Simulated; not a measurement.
**Li interstitial in Te$_{2}$Mo**

The calculation used DFT PBE+D3(BJ), scalar-relativistic, plane waves, PAW. Run with 420 eV cutoff, 3×3×2 k-mesh, shifted by half a step, Gaussian smearing of 0.01 eV, collinear spin in charge 0 alone.

Host crystal, relaxed:

```
Te Mo
1.0
     3.49697    0.00000    0.00000
    -1.74849    3.02847    0.00000
     0.00000    0.00000   13.70217
Te Mo
4 2
Direct
  0.33333 0.66667 0.11737
  0.66667 0.33333 0.61742
  0.66667 0.33333 0.88263
  0.33333 0.66667 0.38258
  0.33333 0.66667 0.75002
  0.66667 0.33333 0.24998
```

Supercell of 24 atoms, rows in host cell vectors: 2 2 0; 0 -2 0; 0 0 -1. Atoms relax at the host's cell from a start displaced at random by 0.06 Å near the defect, so other minima may exist. The cell is small, so energies carry finite-size errors of tenths of an eV. The host's Kohn–Sham gap is 0.60 eV.

Spin-orbit coupling is left out, which matters for the bands and energies of heavy elements. Starting moments were lost in some runs.

Defect: Li interstitial at (0.000, 0.000, 0.500) of the host cell, charge +1.

Problem. Give the relaxed supercell.

Solution.
```
Te Mo Li
1.0
     3.49697    6.05693    0.00000
     3.49697   -6.05693    0.00000
     0.00000    0.00000  -13.70217
Te Mo Li
16 8 1
Direct
  0.16466 0.33003 0.88885
  0.16465 0.83107 0.88885
  0.66500 0.33072 0.88951
  0.66570 0.83108 0.88886
  0.33174 0.66412 0.38010
  0.33552 0.16599 0.37633
  0.82984 0.66032 0.37632
  0.82984 0.16602 0.37632
  0.33174 0.66411 0.11275
  0.33102 0.16376 0.11339
  0.83208 0.66482 0.11339
  0.83209 0.16376 0.11339
  0.16689 0.33448 0.62594
  0.16686 0.82883 0.62592
  0.66499 0.33071 0.62215
  0.66125 0.82884 0.62592
  0.16642 0.33347 0.24578
  0.16641 0.82943 0.24578
  0.66505 0.33076 0.24507
  0.66237 0.82943 0.24578
  0.33169 0.66408 0.75716
  0.33437 0.16539 0.75647
  0.83031 0.66135 0.75648
  0.83032 0.16540 0.75648
  0.99837 0.99747 0.50112
```
Around the defect: 6 Te at 2.66 Å. The run ended with a moment of 0.00 μB (no spin polarisation).

Cost: 3 runs of about 45 core-minutes in all, on Intel Xeon 6975P-C (Granite Rapids) (shared hosts).